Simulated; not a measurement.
## InTe

```xyz
2
Lattice="3.8824 0.0000 0.0000 0.0000 3.8824 0.0000 0.0000 0.0000 3.8824" Properties=species:S:1:pos:R:3 pbc="T T T"
In    0.0000    0.0000    0.0000
Te    1.9412    1.9412    1.9412
```

Atoms are numbered in the order listed.

Structure from Materials Project entry mp-2819 (possibly hypothetical), not relaxed further.

Spin–orbit coupling is left out, though it moves levels of the heavy atoms by tenths of an eV or more.

All numbers are computed: DFT, PBEsol, all-electron LAPW, scalar-relativistic; DFT, PBEsol, PAW with the program's default frozen-core files, scalar-relativistic.

For LAPW: a Γ-centred 11×11×11 k mesh, Fermi–Dirac smearing of 0.05 eV, basis error target 0.5 meV/atom, no spin polarisation. PAW takes a cutoff of 420 eV at this cell (files made with PBE, cores remade for this functional). The runs share mesh, smearing and spin set-up. Values come from LAPW unless marked.

```yaml
Pressure_at_this_cell: -2.68 GPa
Volume_per_atom: 29.26 Å³
```

(1) Predict this quantity. Density of states at the Fermi level (0.2 eV bin).

(2) Give the computed value. Band gap.

(3) Give the computed value. Löwdin charges (with 0.06 e of the cell spilling out of the atomic basis, so their sizes and signs hang on that basis).

(4) Predict this quantity. Bader charges (from the PAW run).

## Answers

(1) 1.26 states/eV per cell.

(2) none: with an odd electron count and no spin polarisation the bands can't all be full, a metal in this set-up (spin order or a larger cell could open a gap).

(3) In1 -0.06, Te2 0.12 e.

(4) In1 +0.53, Te2 -0.53 e.

Timing: of two timed runs behind this (inputs of 2 atoms), the shorter needed 13 s of wall time and the longer 26 s, on one thread of Arm Neoverse V2. Launch command: `dft run input.yaml --threads 1 --pin off --max-ram 2048MiB --backend cpu --events-out ev --progress --plain --runs-dir out`. The hosts were shared with other jobs. The program was a development build.
